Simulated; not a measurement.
## Pb under compression and expansion

```
Pb
1.0
     3.03861   -1.75032    0.00000
     3.03861    1.75032    0.00000
    -2.11546    0.00000    6.09522
Pb
2
Direct
  0.09149 0.09149 0.27371
  0.90851 0.90851 0.72629
```

Structure from Materials Project entry mp-1057273 (possibly hypothetical), not relaxed further.

No spin–orbit coupling, which matters for the heavy atoms here.

All numbers are computed: DFT, r2SCAN, all-electron LAPW, scalar-relativistic; DFT, r2SCAN, PAW with the program's default frozen-core files, scalar-relativistic.

For LAPW: a Γ-centred 11×11×6 k mesh, Fermi–Dirac smearing of 0.08 eV, basis error target 0.5 meV/atom, no spin polarisation. PAW takes a cutoff of 500 eV at this cell (files made with PBE, cores remade for this functional). The runs share mesh, smearing and spin set-up. Plane-wave (PAW) pressures include the program's estimate of the Pulay term.

The cell above is scaled evenly, with fractional coordinates and shape held.

```tsv
V/V(cell)	V (Å³/atom)	P, LAPW (GPa)	P, PAW (GPa)	free energy over the lowest listed, PAW (meV/atom)
0.9600	31.121	1.62	1.60	5.3
0.9800	31.769	0.65	0.63	0.8
1.0000	32.418	-0.22	-0.23	0.0
1.0200	33.066	?	?	?
1.0400	33.714	-1.67	-1.68	7.9
```

(1) Fill in the row V/V(cell) = 1.0200.

(2) What do Birch–Murnaghan fits to the pressures give?

Answers

(1) P, LAPW (GPa) = -0.98, P, PAW (GPa) = -0.99, free energy over the lowest listed, PAW (meV/atom) = 2.5.

(2) LAPW: V0 = 32.25 Å³/atom, B0 = 42 GPa, B0′ = 4.9; PAW: V0 = 32.24 Å³/atom, B0 = 42 GPa, B0′ = 4.9.

Cost: 10 timed runs behind this (inputs of 2 atoms) took 54 s to 2.8 min of wall time each (median 1.9 min), on one thread (processor not recorded). The program was a development build.
